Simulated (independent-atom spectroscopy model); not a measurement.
## X-ray fluorescence of Si₂CN₄

Material: Si₂CN₄, density 2.322 g/cm³ (from a cell in the Crystallography Open Database). Calculated with the Sherman equation for a thick sample under monochromatic light: primary fluorescence only, ideal detector. Only a fixed set of main lines is modelled (Kα, Kβ; from Sc Lℓ, Lη, Lα, Lβ1-4,6,15, Lγ1-3; from Gd Mα and Mβ, which are rough), and Siegbahn partners within 80 eV are merged at their weighted mean. Lines under 1 keV or 0.3 % are left out.

Conditions: 30 keV photons, incidence 60°, take-off 40° from the surface.

| energy (keV) | assignment | relative intensity | depth (μm) |
| --- | --- | --- | --- |
| 1.740 | Si Kα1,2 | 100.0 | 5.2 |
| 1.836 | Si Kβ1,3 | 3.2 | 6.1 |

The depth is the 1/e sampling depth of each line in this geometry.

No peak is listed for C, N: its lines are not excited, lie outside the range or fall under the cut.
